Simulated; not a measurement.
Relaxing LiPd

Method: DFT PBE, scalar-relativistic, plane waves, PAW. (420 eV cutoff, 18×18×12 k-mesh, Gaussian smearing of 0.10 eV, no spin polarisation)

What was changed: relaxed at 30 GPa.

Other phases may be more stable at this pressure.

Command:

```bash
dft run input.yaml --threads 1 --pin off --max-ram 1331MiB --backend cpu --events-out ev --progress --plain --runs-dir out
```

Input:

```yaml
crystal:
  lattice:
    - [2.631146358, 0.0, 0.0]
    - [-1.315573179, 2.2786395871, 0.0]
    - [0.0, 0.0, 3.7745500515]
  atoms:
    - { symbol: Li, position: [0.6666666667, 0.3333333333, 0.0] }
    - { symbol: Pd, position: [0.0, 0.0, 0.5] }
basis:
  ecutwfc: 420
kpoints:
  mp_grid: { grid: [18, 18, 12] }
hamiltonian:
  xc: pbe
scf:
  occupations: { method: gaussian, width: 0.1 }
output:
  forces: true
  stress: true
  eigenvalues: true
relax:
  adjacent_minimum: "off"
  f_tol: 0.008
  max_steps: 50
  cell: { stress_tol: 0.08, p_target: 30.0 }
```

F is the free energy. Steps run on the plane waves of an earlier cell, but the last one, and at times one on the way, on a freshly chosen basis, so a repeated geometry can differ a little in energy. The relaxation lowers the enthalpy F + PV at the target pressure, so F itself can rise.

Steps:

```tsv
step	F − F(1) (eV)	largest force component (eV/Å)	V (Å³/atom)	P (GPa)
1	0.0000	0.000	11.315	29.06
2	0.0128	0.000	11.265	29.18
3	0.0603	0.000	11.135	31.06
4	0.0349	0.000	11.202	29.77
5	0.0384	0.000	11.193	30.00
6	0.0385	0.000	11.193	30.00
```

Relaxed structure:

```
CELL_PARAMETERS angstrom
2.64749 0.00000 0.00000
-1.32374 2.29279 0.00000
0.00000 0.00000 3.68790
ATOMIC_POSITIONS crystal
Li 0.66667 0.33333 0.00000
Pd 0.00000 0.00000 0.50000
```

The structure is hexagonal, space group P-6m2 (No. 187). The conventional cell has a = 2.647 Å, b = 2.647 Å, c = 3.688 Å, α = 90.00°, β = 90.00°, γ = 120.00°. Li (site symmetry -6m2) is surrounded by 6 Pd at 2.40 Å and 6 Li at 2.65 Å. Pd (site symmetry -6m2) has 6 Li at 2.40 Å and 6 Pd at 2.65 Å as nearest neighbours.

The run converged. The run took roughly 40 core-seconds.